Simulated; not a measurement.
A crystal relaxed with r2SCAN+rVV10 has space group P31m (No. 157) and a = 5.302 Å, c = 7.216 Å.

```tsv
atom	site	x	y	z
Mg	3c	0.3316	0.0000	0.4594
Si	2b	0.3333	0.6667	0.0757
Xx	1a	0.0000	0.0000	0.1703
Xx	3c	0.3473	0.3473	0.7265
O	1a	0.0000	0.0000	0.3031
O	2b	0.3333	0.6667	0.2965
O	3c	0.5076	0.0000	0.9919
O	3c	0.6656	0.0000	0.5937
```

r2SCAN gives an indirect gap of 5.09 eV, from A to Γ; the least direct gap is 5.10 eV at Γ. Least and direct gap differ so little that the kind isn't settled. HSE06 gives an indirect gap of 6.280 eV, from Γ–A (0.96 of the way from Γ) to Γ; the least direct gap is 6.283 eV at Γ. Least and direct gap differ so little that the kind isn't settled. With PBE0 the valence top lies at A and the conduction bottom at Γ, 7.03 eV higher; the smallest vertical gap, at Γ, is 7.04 eV. Least and direct gap differ so little that the kind isn't settled. Meshes: r2SCAN 6×6×4, HSE06 6×6×2, PBE0 6×6×2. r2SCAN's ε∞ is 2.5 along x and y, 2.4 along z.

**Question.** Which element is Xx?
A. Rb
B. H
C. I
D. K

**Answer.** B. Xx is H: Mg3Si2O9H4 (P31m) from a database of computed structures. Mg has 6 O at 2.01–2.13 Å; Si has 4 O at 1.59–1.65 Å; H has 1 O at 0.96 Å; O has 1 H at 0.96 Å and 3 Mg at 2.09 Å; O has 1 Si at 1.59 Å and 3 Mg at 2.13 Å; O has 2 Si at 1.65 Å; O has 1 H at 0.96 Å and 3 Mg at 2.01–2.02 Å.

The values are computed, spin-unpolarised, and not measurements.

Where an edge lies off the special points, it is a point of the mesh or the k point where a search put PBE's edge or least direct gap, reused for the other functionals, whose own edges may lie a little apart.

The meshes of the hybrids are coarse, so their gaps aren't converged to the digits shown.

For a response run the program warns that the ground state's bands aren't all converged, so ε∞ carries an extra error.

Run times: 7 timed runs behind this (inputs of 18 atoms) needed 7.5 to 84 s of wall time each (median 21 s), on one NVIDIA H100 GPU, with 2 threads of AMD EPYC 7R13 (Zen 3). Of these: PBE band structure, 7.5 s; r2SCAN single point, 8.6 s; r2SCAN+rVV10 relaxation, 21 s; HSE06 single point, 80 s; PBE0 single point, 84 s. The times give a sense of scale, and aren't a controlled comparison. The hosts were shared with other jobs. The program was a development build.
